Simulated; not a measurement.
# SiTe2 (P-3m1): a series of runs

Runs on SiTe2. Level: PBEsol. Tasks: phonons, elastic constants.

Everything below comes from runs of the program. Logs are shortened: lines on timing, memory, paths and dates and some standing lists are left out, and cuts for length are marked.

## (1) Starting point

It takes space group P-3m1 (No. 164, trigonal). Conventional cell: a = 3.800 Å, b = 3.800 Å, c = 7.079 Å, α = 90.00°, β = 90.00°, γ = 120.00°. Te (site symmetry 3m) has 3 Si at 2.72 Å as nearest neighbours. Around Si (site symmetry -3m) lie 6 Te at 2.72 Å.

The cell comes from a database or a generator and needn't be the stable form of this composition.

## (2) Phonons, PBEsol

File input.yaml:

```yaml
crystal:
  lattice:
    - [3.8004703723, 0.0, 0.0]
    - [-1.9002351861, 3.2913038887, 0.0]
    - [0.0, 0.0, 7.0790864]
  atoms:
    - { symbol: Te, position: [0.6666666667, 0.3333333333, 0.2265916] }
    - { symbol: Te, position: [0.3333333333, 0.6666666667, 0.7734084] }
    - { symbol: Si, position: [0.0, 0.0, 0.0] }
kpoints:
  mp_grid: { grid: [8, 8, 4] }
scf:
  occupations: { method: fermi_dirac, width: 0.05 }
hamiltonian:
  xc: pbesol
  pseudopotentials: { kind: all_electron, lapw: { basis_error: 0.002 } }
output: {}
phonons:
  method: fd
  supercell: [1, 1, 1]
```

Potentials or basis: all-electron LAPW, scalar-relativistic.

Started as:

```bash
$ dft run input.yaml --threads 2 --pin off --max-ram 8192MiB --backend cpu --events-out ev --progress --plain --runs-dir out
```

Log:

```text
Warning: RAYON_NUM_THREADS=2 ignored (pool sized by the plan → 2); use --threads N
LAPW: plane waves up to 7.263 Å⁻¹, error target 2.0e-3 eV per atom; small_component_spin mean_spin; Si in spheres of 1.168 Å, 12 of its electrons in bands, Dirac shells []; Te in spheres of 1.469 Å, 24 of its electrons in bands, Dirac shells [] (how accurate: hamiltonian.pseudopotentials.lapw.basis_error, Limitations)
Engine: dft, aarch64-unknown-linux-gnu
Pseudopotentials: kind: all_electron
Pseudopotential: Te, LAPW, valence charge 24, lapw/all_electron/scalar/gaussian/Te, Koelling and Harmon's equation, gaussian nucleus
Pseudopotential: Si, LAPW, valence charge 12, lapw/all_electron/scalar/gaussian/Si, Koelling and Harmon's equation, gaussian nucleus
Functional definition: PBEsol
  exchange = pbesol_x
  correlation = pbesol_c
Crystal: 3 atoms, lattice volume = 88.549 Å³
Basis set: ecut = 200.97653380964144 eV, 575 PW (Γ), exchange–correlation at level 2
Bands: 36, of which v1, the nominal top of the filled ones, is band 30 counted from 1 (29 counted from 0)
Symmetry: 12 space group operations
k-points: 35 of 256
Non-local potential: Te, projectors of the file, none
Non-local potential: Si, projectors of the file, none
Initial density: superposition of atomic densities (chi_scale 0.1, normalization cell, long waves kept (reshape's long-wave potential 0.09 eV rms))
Initial wavefunctions: plane waves of lowest kinetic energy (no species holds an atomic orbital)
Functional: x = pbesol(κ = 0.804, μ = 0.12345679012345678), c = pbesol(β = 0.046)
iter 1 solved again at ethr=6.64e-4 eV; its pass at ethr=1.00e-1 eV (dr2=3.99e-1 eV) is discarded
SCF iter   1: F=—  HF=-377489.889693 eV  |F-HF|=—  |Δ(HF+E_count)|=         —  Δρ=1.60e-2  dr2=4.02e-1  ethr=6.64e-4  ⟨swp⟩=2.3  Hψ=8377  notcnv=0
preconditioner: auto → LDOS  [metal: Δε(μ)=0.038 eV  Ē_g=9.424 eV  σ=0.050 eV  W_gap=0.19  n_scr=22 (ndim 8)  ℏωp=15.8 eV  f_vac=0.145  D(μ)=1.41/eV (n_scr^D=2)  β→1.0]
SCF iter   2: F=—  HF=-377489.844399 eV  |F-HF|=—  |Δ(HF+E_count)|=   4.53e-2  Δρ=6.76e-3  dr2=2.09e-1  ethr=6.64e-4  ⟨swp⟩=3.0  Hψ=4234  notcnv=0
SCF iter   3: F=—  HF=-377489.807181 eV  |F-HF|=—  |Δ(HF+E_count)|=   3.72e-2  Δρ=2.61e-3  dr2=2.63e-2  ethr=3.48e-4  ⟨swp⟩=3.0  Hψ=4054  notcnv=0
iter 4 solved again at ethr=1.05e-6 eV; its pass at ethr=4.38e-5 eV (dr2=6.32e-4 eV) is discarded
SCF iter   4: F=—  HF=-377489.799246 eV  |F-HF|=—  |Δ(HF+E_count)|=         —  Δρ=4.93e-4  dr2=6.36e-4  ethr=1.05e-6  ⟨swp⟩=2.0  Hψ=6394  notcnv=0
the basis was enlarged: its passes take 64.1 KiB over the memory plan, 2 of 2 planned eigensolver slots
SCF iter   5: F=—  HF=-377489.799128 eV  |F-HF|=—  |Δ(HF+E_count)|=   1.18e-4  Δρ=1.21e-4  dr2=1.64e-5  ethr=1.05e-6  ⟨swp⟩=2.1  Hψ=3684  notcnv=0
SCF iter   6: F=—  HF=-377489.799128 eV  |F-HF|=—  |Δ(HF+E_count)|=   4.55e-7  Δρ=2.21e-5  dr2=3.41e-7  ethr=2.74e-8  ⟨swp⟩=2.5  Hψ=3703  notcnv=0
SCF iter   7: F=—  HF=-377489.799128 eV  |F-HF|=—  |Δ(HF+E_count)|=   1.07e-7  Δρ=6.23e-6  dr2=2.95e-8  ethr=5.68e-10  ⟨swp⟩=2.7  Hψ=3726  notcnv=0
SCF iter   8: F=-377489.799128 eV  HF=-377489.799128 eV  |F-HF|=1.63e-9  |Δ(HF+E_count)|=   1.86e-8  Δρ=1.16e-6  dr2=9.86e-10  ethr=4.91e-11  ⟨swp⟩=3.0  Hψ=3829  notcnv=0
SCF 1 converged in 8 iterations: F = -377489.799128 eV  dr2 = 9.86e-10
Symmetry: 2 space group operations
k-points: 78 of 256 (time reversal used)
Initial density: handed on by an earlier stage of this run
Initial wavefunctions: plane waves of lowest kinetic energy (no species holds an atomic orbital; no wavefunctions were taken with the density)
iter 1 solved again at ethr=2.55e-7 eV; its pass at ethr=1.00e-1 eV (dr2=1.53e-4 eV) is discarded
SCF iter   1: F=—  HF=-377489.798895 eV  |F-HF|=—  |Δ(HF+E_count)|=         —  Δρ=3.39e-4  dr2=1.18e-4  ethr=2.55e-7  ⟨swp⟩=5.3  Hψ=24029  notcnv=0
preconditioner: auto → LDOS  [metal: Δε(μ)=0.024 eV  Ē_g=9.400 eV  σ=0.050 eV  W_gap=0.12  n_scr=22 (ndim 8)  ℏωp=15.8 eV  f_vac=0.156  D(μ)=1.43/eV (n_scr^D=2)  β→1.0]
SCF iter   2: F=—  HF=-377489.798870 eV  |F-HF|=—  |Δ(HF+E_count)|=   2.57e-5  Δρ=1.26e-4  dr2=2.14e-5  ethr=1.96e-7  ⟨swp⟩=3.0  Hψ=8722  notcnv=0
iter 3 solved again at ethr=1.48e-9 eV; its pass at ethr=3.56e-8 eV (dr2=8.87e-7 eV) is discarded
SCF iter   3: F=—  HF=-377489.798861 eV  |F-HF|=—  |Δ(HF+E_count)|=   8.36e-6  Δρ=2.55e-5  dr2=8.80e-7  ethr=1.48e-9  ⟨swp⟩=2.0  Hψ=14446  notcnv=0
SCF iter   4: F=—  HF=-377489.798861 eV  |F-HF|=—  |Δ(HF+E_count)|=   4.77e-7  Δρ=8.60e-6  dr2=1.20e-7  ethr=1.47e-9  ⟨swp⟩=2.5  Hψ=8257  notcnv=0
SCF iter   5: F=—  HF=-377489.798861 eV  |F-HF|=—  |Δ(HF+E_count)|=   6.92e-8  Δρ=2.35e-6  dr2=1.34e-8  ethr=2.00e-10  ⟨swp⟩=2.0  Hψ=8204  notcnv=0
SCF iter   6: F=—  HF=-377489.798861 eV  |F-HF|=—  |Δ(HF+E_count)|=   1.86e-9  Δρ=5.30e-7  dr2=1.07e-9  ethr=2.23e-11  ⟨swp⟩=2.0  Hψ=8204  notcnv=0
SCF iter   7: F=-377489.798861 eV  HF=-377489.798861 eV  |F-HF|=2.33e-10  |Δ(HF+E_count)|=  1.16e-10  Δρ=1.95e-7  dr2=7.70e-11  ethr=3.52e-12 (applied; sched 1.79e-12)  ⟨swp⟩=2.0  Hψ=8204  notcnv=0
SCF 2 converged in 7 iterations: F = -377489.798861 eV  dr2 = 7.70e-11
iter 1 solved again at ethr=1.37e-7 eV; its pass at ethr=1.00e-1 eV (dr2=8.24e-5 eV) is discarded
SCF iter   1: F=—  HF=-377489.798477 eV  |F-HF|=—  |Δ(HF+E_count)|=         —  Δρ=2.55e-4  dr2=7.01e-5  ethr=1.37e-7  ⟨swp⟩=5.6  Hψ=24413  notcnv=0
preconditioner: auto → LDOS  [metal: Δε(μ)=0.020 eV  Ē_g=9.407 eV  σ=0.050 eV  W_gap=0.10  n_scr=22 (ndim 8)  ℏωp=15.8 eV  f_vac=0.157  D(μ)=1.43/eV (n_scr^D=2)  β→1.0]
SCF iter   2: F=—  HF=-377489.798462 eV  |F-HF|=—  |Δ(HF+E_count)|=   1.53e-5  Δρ=8.71e-5  dr2=1.35e-5  ethr=1.17e-7  ⟨swp⟩=3.0  Hψ=8690  notcnv=0
SCF iter   3: F=—  HF=-377489.798458 eV  |F-HF|=—  |Δ(HF+E_count)|=   4.08e-6  Δρ=2.72e-5  dr2=1.87e-6  ethr=2.24e-8  ⟨swp⟩=3.0  Hψ=8599  notcnv=0
iter 4 solved again at ethr=1.30e-10 eV; its pass at ethr=3.12e-9 eV (dr2=7.79e-8 eV) is discarded
SCF iter   4: F=—  HF=-377489.798457 eV  |F-HF|=—  |Δ(HF+E_count)|=   8.72e-7  Δρ=6.76e-6  dr2=7.76e-8  ethr=1.30e-10  ⟨swp⟩=2.0  Hψ=14010  notcnv=0
SCF iter   5: F=—  HF=-377489.798457 eV  |F-HF|=—  |Δ(HF+E_count)|=   1.59e-8  Δρ=2.15e-6  dr2=9.85e-9  ethr=1.29e-10  ⟨swp⟩=2.3  Hψ=8244  notcnv=0
SCF iter   6: F=—  HF=-377489.798457 eV  |F-HF|=—  |Δ(HF+E_count)|=   1.75e-9  Δρ=6.59e-7  dr2=1.18e-9  ethr=1.64e-11  ⟨swp⟩=2.0  Hψ=8204  notcnv=0
SCF iter   7: F=-377489.798457 eV  HF=-377489.798457 eV  |F-HF|=2.91e-10  |Δ(HF+E_count)|=    0.00e0  Δρ=1.84e-7  dr2=7.56e-11  ethr=3.52e-12 (applied; sched 1.96e-12)  ⟨swp⟩=2.0  Hψ=8204  notcnv=0
SCF 3 converged in 7 iterations: F = -377489.798457 eV  dr2 = 7.56e-11
iter 1 solved again at ethr=2.16e-7 eV; its pass at ethr=1.00e-1 eV (dr2=1.30e-4 eV) is discarded
SCF iter   1: F=—  HF=-377489.799407 eV  |F-HF|=—  |Δ(HF+E_count)|=         —  Δρ=2.55e-4  dr2=7.08e-5  ethr=2.16e-7  ⟨swp⟩=5.3  Hψ=24091  notcnv=0
preconditioner: auto → LDOS  [metal: Δε(μ)=0.020 eV  Ē_g=9.393 eV  σ=0.050 eV  W_gap=0.10  n_scr=22 (ndim 8)  ℏωp=15.8 eV  f_vac=0.155  D(μ)=1.42/eV (n_scr^D=2)  β→1.0]
SCF iter   2: F=—  HF=-377489.799392 eV  |F-HF|=—  |Δ(HF+E_count)|=   1.53e-5  Δρ=8.72e-5  dr2=1.37e-5  ethr=1.18e-7  ⟨swp⟩=3.0  Hψ=8694  notcnv=0
SCF iter   3: F=—  HF=-377489.799388 eV  |F-HF|=—  |Δ(HF+E_count)|=   4.09e-6  Δρ=2.75e-5  dr2=1.95e-6  ethr=2.29e-8  ⟨swp⟩=3.0  Hψ=8600  notcnv=0
iter 4 solved again at ethr=1.37e-10 eV; its pass at ethr=3.25e-9 eV (dr2=8.19e-8 eV) is discarded
SCF iter   4: F=—  HF=-377489.799387 eV  |F-HF|=—  |Δ(HF+E_count)|=   8.93e-7  Δρ=6.87e-6  dr2=8.17e-8  ethr=1.37e-10  ⟨swp⟩=2.0  Hψ=14013  notcnv=0
SCF iter   5: F=—  HF=-377489.799387 eV  |F-HF|=—  |Δ(HF+E_count)|=   1.68e-8  Δρ=2.19e-6  dr2=1.07e-8  ethr=1.36e-10  ⟨swp⟩=2.3  Hψ=8239  notcnv=0
SCF iter   6: F=—  HF=-377489.799387 eV  |F-HF|=—  |Δ(HF+E_count)|=   1.69e-9  Δρ=6.63e-7  dr2=1.22e-9  ethr=1.78e-11  ⟨swp⟩=2.0  Hψ=8206  notcnv=0
SCF iter   7: F=-377489.799387 eV  HF=-377489.799387 eV  |F-HF|=2.91e-10  |Δ(HF+E_count)|=  1.75e-10  Δρ=1.86e-7  dr2=7.80e-11  ethr=3.52e-12 (applied; sched 2.03e-12)  ⟨swp⟩=2.0  Hψ=8206  notcnv=0
SCF 4 converged in 7 iterations: F = -377489.799387 eV  dr2 = 7.80e-11
SCF converged after 8 iterations
Free energy (F): -377489.799128 eV
Harris-Foulkes:  -377489.799128 eV  (|F-HF|=1.63e-9)
Internal energy: -377489.787814 eV  (E = F + TS)
E sigma→0 (E₀):  -377489.793471 eV
Entropy (-TS):   -0.011314 eV (-3.771 meV/atom)
Fermi energy:    9.468156 eV
--- Per-component energies (eV) ---
  E_band       = -3005.764554
  E_kinetic    = 398209.600808
  E_xc         = -9976.317492
  E_electrostatic = -765723.071131  (all electrons and nuclei)
  E_smearing   = -0.011314  (= −TS)
  E_closure    = 0.000000  (closes the sum)
  E_atoms      = -377477.076869  (free atoms, spherical and without spin; not in F)
  Σ components = -377489.799128   (vs F -377489.799128, Δ=0.00e0)
  Basis errors (estimates in eV, not in F): energy 8.3e-4 per atom: plane waves 7.7e-4 (4.4e-4 summed), levels above the bands 1.7e-59, relativity 2.6e-8, radial functions 6.0e-5, core shells 1.1e-9; eigenvalues (radial functions only) 1.2e-6; not estimated: angular momenta, meshes, grids; target (lapw.basis_error) 2.0e-3; muffin-tin radii Si 1.168 Å, Te 1.469 Å
--- Forces (eV/Å), atoms counted from 1 ---
  atom   1  Te    -0.00000000    -0.00000000     0.08015679
  atom   2  Te     0.00000000     0.00000000    -0.08015679
  atom   3  Si    -0.00000000     0.00000000     0.00000000
  max |Σ_I F_I| component: 3.47e-18 eV/Å
--- Band table (eV; the first three rows and the last of 35) ---
  k-point 0: bands = ["-149.5235", "-149.5235", "-125.0409", "-99.6441", "-99.6441", "-99.6441", "-99.6441", "-99.5946", "-99.5946", "-81.3362", "-81.3362", "-81.3334", "-27.1017", "-27.1017", "-27.1013", "-27.1013", "-27.0595", "-27.0595", "-27.0568", "-27.0568", "-27.0464", "-27.0449", "-3.9677", "-2.0123", "3.0840", "8.5071", "8.8410", "8.8410", "9.3839", "9.3839", "10.3781", "12.5320", "12.7749", "12.7749", "14.3129", "16.1399"]
  k-point 1: bands = ["-149.5235", "-149.5235", "-125.0409", "-99.6441", "-99.6441", "-99.6441", "-99.6441", "-99.5946", "-99.5946", "-81.3362", "-81.3362", "-81.3334", "-27.1017", "-27.1017", "-27.1014", "-27.1014", "-27.0595", "-27.0595", "-27.0569", "-27.0569", "-27.0463", "-27.0450", "-3.9371", "-2.1012", "3.3883", "7.6487", "8.8317", "8.8317", "9.4099", "9.4099", "10.8730", "12.4373", "12.7095", "12.7095", "15.1160", "16.0729"]
  k-point 2: bands = ["-149.5235", "-149.5235", "-125.0409", "-99.6441", "-99.6441", "-99.6441", "-99.6441", "-99.5946", "-99.5946", "-81.3362", "-81.3362", "-81.3334", "-27.1017", "-27.1017", "-27.1014", "-27.1014", "-27.0594", "-27.0594", "-27.0570", "-27.0570", "-27.0462", "-27.0452", "-3.9043", "-2.1893", "3.7608", "6.9273", "8.8232", "8.8232", "9.4355", "9.4355", "11.1596", "12.3629", "12.6456", "12.6456", "16.0109", "16.0109"]
  k-point 34: bands = ["-149.5235", "-149.5235", "-125.0409", "-99.6442", "-99.6442", "-99.6442", "-99.6442", "-99.5946", "-99.5946", "-81.3362", "-81.3362", "-81.3334", "-27.0988", "-27.0982", "-27.0956", "-27.0953", "-27.0626", "-27.0608", "-27.0603", "-27.0582", "-27.0408", "-27.0406", "-1.3102", "-1.1365", "1.4435", "4.5555", "4.9492", "5.6382", "8.2595", "8.4984", "10.4671", "12.7384", "12.8425", "13.9328", "15.0924", "16.9507"]
--- Phonons: 3 displaced members + reference (amplitude 0.01 Å, Σ member SCF iterations 21) ---
  symmetry images taken by strict's conditions (phonons.symmetry_images: auto; settled by no image being taken that strict refuses)
  ASR residual: 1.977e-3 → 0.000e0 eV/Å²; symmetrization residual: 9.892e-4 eV/Å²
  largest component of a force at the reference: 8.0e-2 eV/Å
  ASR residual per site (eV/Å²): 8.14e-4 8.14e-4 1.98e-3
  Γ frequencies (cm⁻¹): 0.00 0.00 0.00 85.40 85.40 144.88 202.82 202.82 300.05
  density of states and harmonic sums: on the 19×19×9 q-mesh, interpolated from the force constants of a 1×1×1 supercell (no non-analytic term)
  largest difference from the sums on the solved wave vectors: F 6.47e-1 eV, S 9.05e-4 and C_V 2.58e-4 eV/K
  zero-point energy: 0.073175 eV/cell   skipped modes (ω ≤ 0): 15, of them read as no rigid motion or as one in doubt: 12 (7.387e-3 modes/cell left out, lowest 0.00 cm⁻¹)   left out of the sums: 9.23e-4 of the cell's modes: C_V's classical limit lies that fraction below 3 k_B per atom; for a crystal, a wire or a layer, F and S can be off by more, and a phonons.interpolated_qmesh denser along its periods is the remedy for the sampling
```

Wall time 84 s (2 threads of Arm Neoverse V2, shared host); peak memory 0.47 GiB.

Results:

```yaml
Free_energy: -377489.7991 eV
Largest_force: 0.080 eV/Å
Band_gap_on_the_k_mesh: none (metal or under the smearing width)
Highest_phonon_frequency_at_Γ: 300 cm⁻¹
```

Forces on the atoms (eV/Å):
```
Te   0.000  0.000  0.080
Te   0.000  0.000 -0.080
Si   0.000  0.000  0.000
```

Phonon frequencies in cm⁻¹ (negative: imaginary):
```
              q point                  frequencies
(0.000, 0.000, 0.000)  0 0 0 85 85 145 203 203 300
```

Caveat: a metal's response needs a denser mesh. The run has no spin-orbit coupling, so splittings on Te are missing.

(Continued in part 2 of 2.)
